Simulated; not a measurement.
Simulated. Plane-wave DFT: an element X is put into a periodic supercell of the crystal below and the atoms relax. X is one of the candidates, and is told by the neutral defect's formation energy over the elements (uncorrected), its moments where the run had spin, and its relaxed neighbours, eight at most.

```
cell
1.0
    -1.9011    1.9011    6.2212
     1.9011   -1.9011    6.2212
     1.9011    1.9011   -6.2212
Co La O Sr
1 1 4 1
Direct
  0.0034 0.0034 0.0000
  0.3584 0.3584 0.0000
  0.9947 0.4947 0.5000
  0.4947 0.9947 0.5000
  0.8361 0.8361 0.0000
  0.1717 0.1717 0.0000
  0.6410 0.6410 0.0000
```

- host atoms in supercell: 21
- functional: PBEsol
- wave cutoff: 420 eV
- k mesh: 5, 5, 5
- k shift: 0, 0, 0 mesh steps
- gaussian smearing: 0.05 eV
- start displacement: 0 angstrom
- electrons started on: no chosen atoms
- candidate elements: Cl, Ca, Sc, Br, Ba, Hf
- found formation energy: 4.761 eV
- found moment change of cell: -3 muB
- found absolute moment of cell: 3.36 muB
- found largest move from host sites: 0.633 angstrom
- found added atom moment: 0 muB

| supercell vector | supercell times a (host cell vectors) | supercell times b (host cell vectors) | supercell times c (host cell vectors) |
| --- | --- | --- | --- |
| A | -1 | -1 | -2 |
| B | 0 | 0 | -1 |
| C | 1 | -2 | -1 |

```tsv
hubbard element	hubbard shell	hubbard u eff (eV)
Co	d	4
```

```tsv
change element	change kind	change place a (host cell vectors)	change place b (host cell vectors)	change place c (host cell vectors)
X	on O	-0.0053	-2.5053	-3.5
```

```tsv
found neighbour element	found neighbour distance (angstrom)
Co	2.123
Co	2.123
O	2.623
O	2.623
Sr	2.684
Sr	2.684
O	2.768
O	2.768
```

Problem. Which element is X?

Solution. Br.

Caveats: bands were filled unevenly over the k points at some point of the run; the atoms kept the symmetry of the start, so a distorted state could lie lower; open f or d shells may hold a state above the lowest; the supercell is small.

Wall-clock times: PBEsol+U single point (21 atoms), 71 s; PBEsol+U cell relaxation (7 atoms), 4.1 min; PBEsol+U relaxation (21 atoms), 17 min. They ran on 8 threads of Arm Neoverse V2. Launch command: `dft run input.yaml --threads 8 --pin off --max-ram 14336MiB --backend cpu --events-out ev --progress --plain --runs-dir out`. Each time covers all that its run computed. The machines were shared, and the program was a development build.
